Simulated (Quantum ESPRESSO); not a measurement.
The system is IrPt.

```
Pt Ir
1.0
     1.39242    0.80392    4.49970
    -1.39242    0.80392    4.49970
     0.00000   -1.60783    4.49970
Pt Ir
1 1
Direct
  0.50000 0.50000 0.50000
  0.00000 0.00000 0.00000
```

The cell comes from a database or a generator and needn't be the stable form of this composition.

Below is the output of Quantum ESPRESSO 7.5 for this cell. Logs are shortened: lines on timing, memory, paths and dates and some standing lists are left out, and cuts for length are marked.

```text
This program is part of the open-source Quantum ESPRESSO suite
     for quantum simulation of materials; please cite
[... 13 lines left out ...]
     --------------------
     sticks:   dense  smooth     PW     G-vecs:    dense   smooth      PW
     Sum        1495     751    261                28945    10251    2087

     Using Slab Decomposition

     bravais-lattice index     =            0
     lattice parameter (alat)  =       9.0297  a.u.
     unit-cell volume          =     203.9455 (a.u.)^3
     number of atoms/cell      =            2
     number of atomic types    =            2
     number of electrons       =        31.00
     number of Kohn-Sham states=           23
     kinetic-energy cutoff     =      52.0000  Ry
     charge density cutoff     =     414.0000  Ry
     scf convergence threshold =      4.0E-10
     mixing beta               =       0.5000
     number of iterations used =            8  plain     mixing
     energy convergence thresh.=      1.0E-05
     force convergence thresh. =      4.0E-04
     press convergence thresh. =      3.0E-01
     Exchange-correlation= SLA  PW   PSX  PSC
                           (   1   4  10   8   0   0   0)
     nstep                     =           40

     celldm(1)=   9.029728  celldm(2)=   0.000000  celldm(3)=   0.000000
     celldm(4)=   0.000000  celldm(5)=   0.000000  celldm(6)=   0.000000

     crystal axes: (cart. coord. in units of alat)
               a(1) = (   0.291404   0.168242   0.941689 )
               a(2) = (  -0.291404   0.168242   0.941689 )
               a(3) = (   0.000000  -0.336485   0.941689 )

     reciprocal axes: (cart. coord. in units 2 pi/alat)
               b(1) = (  1.715829  0.990634  0.353974 )
               b(2) = ( -1.715829  0.990634  0.353974 )
               b(3) = (  0.000000 -1.981269  0.353974 )

     PseudoPot. # 1 for Pt read from file:
     pt_pbesol_v1.4.uspp.F.UPF
     Pseudo is Ultrasoft + core correction, Zval = 16.0
     Generated by new atomic code, or converted to UPF format
     Using radial grid of  985 points,  6 beta functions with:
                l(1) =   0
                l(2) =   0
                l(3) =   1
                l(4) =   1
                l(5) =   2
                l(6) =   2
     Q(r) pseudized with  8 coefficients,  rinner =    1.300   1.300   1.300
[... 906 lines left out ...]
     celldm(4)=   0.000000  celldm(5)=   0.000000  celldm(6)=   0.000000

     crystal axes: (cart. coord. in units of alat)
               a(1) = (   0.286907   0.165646   0.932183 )
               a(2) = (  -0.286907   0.165646   0.932183 )
               a(3) = (   0.000000  -0.331291   0.932183 )

     reciprocal axes: (cart. coord. in units 2 pi/alat)
               b(1) = (  1.742727  1.006164  0.357584 )
               b(2) = ( -1.742727  1.006164  0.357584 )
               b(3) = (  0.000000 -2.012327  0.357584 )

     PseudoPot. # 1 for Pt read from file:
     pt_pbesol_v1.4.uspp.F.UPF
     Pseudo is Ultrasoft + core correction, Zval = 16.0
     Generated by new atomic code, or converted to UPF format
     Using radial grid of  985 points,  6 beta functions with:
                l(1) =   0
                l(2) =   0
                l(3) =   1
                l(4) =   1
                l(5) =   2
                l(6) =   2
     Q(r) pseudized with  8 coefficients,  rinner =    1.300   1.300   1.300
                                                       1.300   1.300

     PseudoPot. # 2 for Ir read from file:
     ir_pbesol_v1.2.uspp.F.UPF
     Pseudo is Ultrasoft + core correction, Zval = 15.0
     Generated by new atomic code, or converted to UPF format
     Using radial grid of  983 points,  7 beta functions with:
                l(1) =   0
                l(2) =   0
                l(3) =   1
                l(4) =   1
                l(5) =   1
                l(6) =   2
                l(7) =   2
     Q(r) pseudized with  8 coefficients,  rinner =    1.400   1.400   1.400
                                                       1.400   1.400

     atomic species   valence    mass     pseudopotential
     Pt               16.00   195.08400     Pt( 1.00)
     Ir               15.00   192.21700     Ir( 1.00)

     12 Sym. Ops., with inversion, found

   Cartesian axes

     site n.     atom                  positions (alat units)
         1        Pt     tau(   1) = (   0.0000000  -0.0000000   1.3982747  )
         2        Ir     tau(   2) = (   0.0000000  -0.0000000   0.0000000  )

     number of k points=   146  Fermi-Dirac smearing, width (Ry)=  0.0037

     Number of k-points >= 100: set verbosity='high' to print them.

     Dense  grid:    27793 G-vectors     FFT dimensions: (  60,  60,  60)

     Smooth grid:     9897 G-vectors     FFT dimensions: (  45,  45,  45)

     Initial potential from superposition of free atoms

     starting charge      30.0000, renormalised to      31.0000

     negative rho (up, down):  5.600E-01 0.000E+00
     Starting wfcs are   24 randomized atomic wfcs

     Self-consistent Calculation

     iteration #  1     ecut=    52.00 Ry     beta= 0.50
     Davidson diagonalization with overlap
     c_bands:  1 eigenvalues not converged
     c_bands:  1 eigenvalues not converged
     c_bands:  1 eigenvalues not converged
     c_bands:  1 eigenvalues not converged
     c_bands:  2 eigenvalues not converged
     c_bands:  2 eigenvalues not converged
[... 162 lines left out ...]
     negative rho (up, down):  4.899E-01 0.000E+00
          total   stress  (Ry/bohr**3)                   (kbar)     P=        0.96
   0.00000664  -0.00000000  -0.00000000            0.98       -0.00       -0.00
   0.00000000   0.00000664   0.00000000            0.00        0.98        0.00
   0.00000000   0.00000000   0.00000636            0.00        0.00        0.94

=------------------------------------------------------------------------------=
   JOB DONE.
=------------------------------------------------------------------------------=
```

Write the input and the command behind it.

Relaxation of cell and atoms with PBEsol, no spin polarisation. The files as run (others can give the same):

pw.in
```
&CONTROL
  calculation = 'vc-relax'
  prefix = 'pwscf'
  outdir = './tmp'
  pseudo_dir = './pseudo'
  tprnfor = .true.
  tstress = .true.
  disk_io = 'low'
  nstep = 40
  forc_conv_thr = 0.0004
  etot_conv_thr = 1d-05
/
&SYSTEM
  ibrav = 0
  nat = 2
  ntyp = 2
  ecutwfc = 52
  ecutrho = 414
  nbnd = 23
  occupations = 'smearing'
  smearing = 'fd'
  degauss = 0.00367493
/
&ELECTRONS
  conv_thr = 4d-10
  electron_maxstep = 120
  mixing_beta = 0.5
/
&IONS
  ion_dynamics = 'bfgs'
/
&CELL
  cell_dynamics = 'bfgs'
  press = 0
  press_conv_thr = 0.3
/
ATOMIC_SPECIES
Pt   195.0840 pt_pbesol_v1.4.uspp.F.UPF
Ir   192.2170 ir_pbesol_v1.2.uspp.F.UPF
CELL_PARAMETERS bohr
   2.6313017133    1.5191827525    8.5031948277
  -2.6313017133    1.5191827525    8.5031948277
   0.0000000000   -3.0383655051    8.5031948277
ATOMIC_POSITIONS bohr
Pt     0.0000000000   -0.0000000001   12.7547922416
Ir     0.0000000000    0.0000000000    0.0000000000
K_POINTS automatic
11 11 11 0 0 0
```

Potentials or basis: GBRV 1.5 PBEsol.
The run is started by
```sh
$ OMP_NUM_THREADS=1 mpirun -n 2 pw.x -nk 2 -in pw.in > pw.out
```

Time and hardware: the PBEsol cell relaxation behind this (2 atoms in its input) took 9.2 min (wall time) on 2 MPI ranks of Arm Neoverse V2. The host was shared with other jobs.
